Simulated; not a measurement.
## Compressing Al₂O₃: a fit and a missing row

Al₂O₃, R3m, a = 3.016 Å, c = 17.323 Å. This isn't the usual stable structure of the compound. The program: PBEsol, PAW, 420 eV, Γ-centred 12×12×12 mesh on 5 atoms, Gaussian smearing 0.02 eV; no spin polarisation. Shape and atoms are relaxed at each volume; pressure is positive in compression.

```
V (Å³/atom) P (GPa)
      8.004        ?
      8.277    25.11
      8.550    15.43
      8.823     7.13
      9.096     0.00
      9.369    -6.13
      9.641   -11.38
     10.005   -17.18
```

Question: Take V0 = 9.096 Å³/atom, fit the third-order Birch–Murnaghan form to the other rows, and predict the missing pressure.

Answer: With the Eulerian strain f = ½[(V0/V)^(2/3) − 1] and y = P/[3f(1 + 2f)^(5/2)], the form is the line y = B0 + 1.5 B0 (B0′ − 4) f. Rows (f, y): 0.03246, 220.3; 0.02107, 220.2; 0.01026, 220.2; -0.00976, 219.9; -0.01903, 219.6; -0.03076, 218.2. Means f = 0.0007067, y = 219.73; Σ(Δf)² = 0.003003, ΣΔfΔy = 0.08109; the slope is their ratio. y = 219.7 + 27.00 f GPa, so B0 = 219.7 GPa and B0′ = 4 + 2 × (27.00)/(3 × 219.7) = 4.08. At V = 8.004, f = 0.04450, y = 220.90 and P = 36.50 GPa. The run gave 36.39 GPa, so the fit is 0.11 GPa too high, a small miss on the scale of the series.

Wall times with 5 atoms in the input, where recorded: PBEsol cell relaxation, 46 s on 4 threads of Arm Neoverse N1; PBEsol fixed-volume relaxation (7 runs), 57 to 97 s each on one thread of Arm Neoverse V1. This isn't a like-for-like benchmark. The hosts were shared with other jobs. The program was a development build.
